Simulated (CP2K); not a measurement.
Wanted: the native input for a CP2K 2026.2 run.

* Task: single point
* Functional: PBE
* Potentials or basis: POTENTIAL_UZH Al GTH-PBE-q3, O GTH-PBE-q6; ccGRB-D basis
* Density cutoff: 9524 eV
* k mesh: 5 × 5 × 5
* Occupations: fermi-dirac, width 0.05 eV
* Spin: no spin polarisation
* SCF solver: diagonalisation with k points
* Quickstep method: GPW
* EPS_DEFAULT: 1.0E-9
* EPS_SCF: 1.0E-6
* MAX_SCF: 100
* SCF_GUESS: ATOMIC
* k points reduced by the point group: yes
* Mesh centred on Gamma: yes
* CHOLESKY: OFF
* EPS_EIGVAL: 1.0E-7
* MIXING METHOD: BROYDEN_MIXING
* MIXING ALPHA: 0.4
* NBUFFER: 8
* NGRIDS: 4
* Basis sets: Al ccGRB-D-q3, O ccGRB-D-q6
* Potentials: Al GTH-PBE-q3 of POTENTIAL_UZH, O GTH-PBE-q6 of POTENTIAL_UZH
* ADDED_MOS: [26]
* REL_CUTOFF (Ry): 60 Ry
* MIXING BETA (1/bohr): 1.5 1/bohr
* CUTOFF of the grids: 700 Ry

Al2O3:

```xyz
10
Lattice="5.2524 0.0000 0.0000 3.0614 4.2680 0.0000 3.0614 1.5716 3.9681" Properties=species:S:1:pos:R:3 pbc="T T T"
Al    7.8852    4.0480    2.7507
Al    3.4899    1.7916    1.2174
Al    5.6876    2.9198    1.9841
Al    0.0000    0.0000    0.0000
O     3.9848    2.8224    2.8585
O     6.0485    4.7564    2.3966
O     6.7592    2.5954    3.5397
O     4.6160    3.2442    0.4285
O     5.3266    1.0832    1.5715
O     7.3903    3.0172    1.1096
```

Measurements of this composition are mostly on another form, of space group No. 167.

One way to write it, as run:

al2o3_scf.inp

```
&GLOBAL
  PROJECT al2o3_scf
  RUN_TYPE ENERGY_FORCE
  PRINT_LEVEL LOW
&END GLOBAL
&FORCE_EVAL
  METHOD QS
  STRESS_TENSOR ANALYTICAL
  &DFT
    BASIS_SET_FILE_NAME BASIS_ccGRB_UZH
    POTENTIAL_FILE_NAME POTENTIAL_UZH
    &MGRID
      CUTOFF 700
      REL_CUTOFF 60
      NGRIDS 4
    &END MGRID
    &QS
      METHOD GPW
      EPS_DEFAULT 1.0E-9
    &END QS
    &KPOINTS
      SCHEME MONKHORST-PACK 5 5 5
      GAMMA_CENTERED T
      SYMMETRY T
      SYMMETRY_BACKEND SPGLIB
    &END KPOINTS
    &SCF
      SCF_GUESS ATOMIC
      EPS_SCF 1.0E-6
      MAX_SCF 100
      ADDED_MOS 26
      CHOLESKY OFF
      EPS_EIGVAL 1.0E-7
      &DIAGONALIZATION ON
        ALGORITHM STANDARD
      &END DIAGONALIZATION
      &MIXING ON
        METHOD BROYDEN_MIXING
        ALPHA 0.4
        BETA 1.5
        NBUFFER 8
      &END MIXING
      &SMEAR ON
        METHOD FERMI_DIRAC
        ELECTRONIC_TEMPERATURE [K] 580.226
      &END SMEAR
    &END SCF
    &XC
      &XC_FUNCTIONAL PBE
      &END XC_FUNCTIONAL
    &END XC
    &PRINT
      &KPOINTS ON
      &END KPOINTS
      &MULLIKEN ON
      &END MULLIKEN
      &MO ON
        ENERGIES T
        OCCUPATION_NUMBERS T
        &EACH
          QS_SCF 0
        &END EACH
        ADD_LAST NUMERIC
      &END MO
      &LOWDIN ON
      &END LOWDIN
      &HIRSHFELD ON
        SHAPE_FUNCTION DENSITY
      &END HIRSHFELD
    &END PRINT
  &END DFT
  &SUBSYS
    &CELL
      A 5.2524366679 0.0000000000 0.0000000000
      B 3.0613616029 4.2680389040 0.0000000000
      C 3.0613616029 1.5716054197 3.9681497567
      PERIODIC XYZ
    &END CELL
    &COORD
      Al  7.8852397804 4.0480306418 2.7507140703
      Al  3.4899200933 1.7916136819 1.2174356864
      Al  5.6875799368 2.9198221618 1.9840748783
      Al  0.0000000000 0.0000000000 0.0000000000
      O   3.9848204063 2.8224283441 2.8585021919
      O   6.0485493089 4.7563983963 2.3966128141
      O   6.7591670125 2.5954233472 3.5396986277
      O   4.6159928612 3.2442209765 0.4284511290
      O   5.3266105648 1.0832459274 1.5715369426
      O   7.3903394674 3.0172159796 1.1096475648
    &END COORD
    &KIND Al
      BASIS_SET ccGRB-D-q3
      POTENTIAL GTH-PBE-q3
    &END KIND
    &KIND O
      BASIS_SET ccGRB-D-q6
      POTENTIAL GTH-PBE-q6
    &END KIND
    &PRINT
      &ATOMIC_COORDINATES ON
      &END ATOMIC_COORDINATES
      &CELL ON
      &END CELL
      &SYMMETRY ON
      &END SYMMETRY
    &END PRINT
  &END SUBSYS
  &PRINT
    &FORCES ON
    &END FORCES
    &STRESS_TENSOR ON
    &END STRESS_TENSOR
  &END PRINT
&END FORCE_EVAL
```

Potentials or basis: POTENTIAL_UZH Al GTH-PBE-q3, O GTH-PBE-q6; ccGRB-D basis.

Launch:

```bash
$ OMP_NUM_THREADS=1 cp2k.psmp -i al2o3_scf.inp -o al2o3_scf.out
```

It gave:

* Pressure: 14.2 GPa
* Largest force: 0.390 eV/Å
* Band gap on the k mesh: 6.51 eV, indirect (least direct gap 6.53 eV)
* Mulliken charges: Al +1.51, +0.43, +1.22; O -0.78 e
* Hirshfeld charges: Al +0.43, +0.47; O -0.29 e

Caveat: Mulliken charges move with the basis; an odd mesh through Γ misses points on the zone boundary, where band edges often lie; the basis of atomic orbitals isn't converged, which shifts pressures, moduli and gaps.

Wall time 110 s on 1 thread of Arm Neoverse V1, with other jobs on the host, peak memory 0.81 GiB.
